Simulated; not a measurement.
SiP₂O₇: a ladder of calculations

Cell of run 1: a computed structure from the Materials Project (it need not be an observed phase), atoms as given.

```
Si P O
1.0
     4.34516    0.00000    0.00000
     0.00000    7.23535    0.00000
    -1.50386    0.00000    6.17507
Si P O
2 4 14
Direct
  0.50000 0.00000 0.00000
  0.50000 0.50000 0.50000
  0.11248 0.11152 0.31668
  0.88752 0.61152 0.18332
  0.88752 0.88848 0.68332
  0.11248 0.38848 0.81668
  0.34982 0.98937 0.23685
  0.65018 0.48937 0.26315
  0.65018 0.01063 0.76315
  0.34982 0.51063 0.73685
  0.26365 0.29200 0.40849
  0.73635 0.79200 0.09151
  0.73635 0.70800 0.59151
  0.26365 0.20800 0.90849
  0.80965 0.14248 0.13964
  0.19035 0.64248 0.36036
  0.19035 0.85752 0.86036
  0.80965 0.35752 0.63964
  0.00000 0.00000 0.50000
  0.00000 0.50000 0.00000
```

Sites (sets of like atoms) are named by element and the number of their first atom in this list.

All runs are DFT with the program (plane waves and PAW, scalar-relativistic unless spin–orbit coupling is named, Γ-centred meshes, Fermi–Dirac smearing where given) in this cell.

Run 1: PBE, gradients read without the response of the cores, atoms as given; 420 eV, 5×3×4 k-points, smearing 0.02 eV.
Run 2: r2SCAN, gradients read without the response of the cores, atoms as given; 500 eV, 5×3×4 k-points, smearing 0.02 eV.
Run 3: PBE, gradients read without the response of the cores, atoms as given; 550 eV, 5×3×4 k-points, smearing 0.02 eV.

```csv
run,P V_zz (η),O7 V_zz (η),O11 V_zz (η),O15 V_zz (η),O19 V_zz (η)
1,4.76 (0.28),12.95 (0.43),14.48 (0.14),13.21 (0.33),17.63 (0.06)
2,?,?,?,?,?
3,4.76 (0.28),12.98 (0.43),14.51 (0.14),13.23 (0.33),17.66 (0.06)
```

V_zz in 10²¹ V/m²; 5 of the 6 sets of like atoms are followed.

Q: Estimate the row of run 2.

A: P: 4.96 (0.27); O7: 13.15 (0.44); O11: 14.69 (0.14); O15: 13.42 (0.33); O19: 17.96 (0.05). It lies nearest to run 3, from whose tensors on these sites it differs by 0.30 at most (largest principal value of the difference, on O19). Taken one at a time, the functional (r2SCAN with its higher cutoff) moves the tensors on these sites by up to 0.33 (largest principal value of the change, on O19), the cutoff by 0.04 (O19).

In run 2 the atoms aren't at the calculated equilibrium (largest force 0.41 eV/Å). The cell isn't the equilibrium one in run 2 (calculated pressure -7 GPa), and the entry's cell may itself be off.

Cost: 3 timed runs behind this (inputs of 20 atoms) took 25 to 52 s of wall time each, on one thread of Intel Xeon Platinum 8259CL (Skylake/Cascade Lake). Launch command: `dft run input.yaml --threads 1 --pin off --max-ram 3072MiB --backend cpu --events-out ev --progress --plain --runs-dir out`. The hosts were shared, and the program was a development build.
